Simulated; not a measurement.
The system is BaHCl.

```xyz
6
Lattice="4.4080 0.0000 0.0000 0.0000 4.4080 0.0000 0.0000 0.0000 7.2020" Properties=species:S:1:pos:R:3 pbc="T T T"
Ba    2.2040    0.0000    5.6536
Ba    0.0000    2.2040    1.5484
Cl    2.2040    0.0000    2.5207
Cl    0.0000    2.2040    4.6813
H     2.2040    2.2040    0.0000
H     0.0000    0.0000    0.0000
```

Program: an electronic-structure code. Alike in all runs: task band structure; potentials or basis built-in PAW; no spin polarisation; cell as given; k mesh 6 × 6 × 4; smearing fermi-dirac 0.05 eV.

**Question.** Order these runs on this cell by their pressure, lowest first.
A. level PBEsol; cutoff (eV) 420
B. level LDA; cutoff (eV) 420
C. level r2SCAN; cutoff (eV) 500

**Answer.** B (-3.1 GPa), A (-1.6 GPa), C (0.1 GPa).

Caveats: the PAW data sets come from PBE, with cores solved anew for the run's functional, which leaves a small shift of forces and pressure.

Runs at the PBE level aren't shown here.

Wall-clock times with 6 atoms in the input: PBEsol band structure, 16 s; LDA band structure, 22 s; r2SCAN band structure, 29 s. They ran on 2 threads of Arm Neoverse V1. Each time covers all that its run computed. The hosts were shared, and the program was a development build.
